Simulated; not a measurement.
**SiC (Moissanite): the effect of functional**

Crystal: SiC (Moissanite).

```xyz
4
Lattice="3.0554 0.0000 0.0000 -1.5277 2.6460 0.0000 0.0000 0.0000 5.0141" Properties=species:S:1:pos:R:3 pbc="T T T"
Si    1.5277    0.8820    2.5071
Si    0.0000    1.7640    0.0000
C     1.5277    0.8820    4.4375
C     0.0000    1.7640    1.9304
```

The cell isn't the ideal one: volume scaled by 0.98.

Alike in all runs:

```yaml
Program: an electronic-structure code
Task: single point
Potentials_or_basis: all-electron LAPW, scalar-relativistic
Basis_error_allowed: 0.002 eV/atom
k_mesh: 10 × 10 × 5
Occupations: fermi-dirac, width 0.05 eV
Spin: no spin polarisation
```

Task: One run gave: gap on the mesh 2.34 eV; pressure 0.5 GPa; largest force 0.77 eV/Å. Which functional did it use?
A. r2SCAN
B. PBEsol
C. LDA

Result: C.

| functional | cutoff | gap on the mesh (eV) | pressure (GPa) | largest force (eV/Å) |
| --- | --- | --- | --- | --- |
| LDA | 332 eV (chosen from the basis error) | 2.34 | 0.5 | 0.77 |
| PBEsol | 330 eV (chosen from the basis error) | 2.30 | 4.9 | 0.78 |
| r2SCAN | 330 eV (chosen from the basis error) | 2.83 | 5.0 | 0.80 |

Caveats: an odd mesh through Γ misses points on the zone boundary, where band edges often lie.

Wall-clock times with 4 atoms in the input: PBEsol single point, 3 s; LDA single point, 3.2 s; r2SCAN single point, 3.5 s. They ran on 2 threads of AMD EPYC 9R45 (Zen 5). This isn't a like-for-like benchmark. The hosts were shared, so the times are rough. The program was a development build.
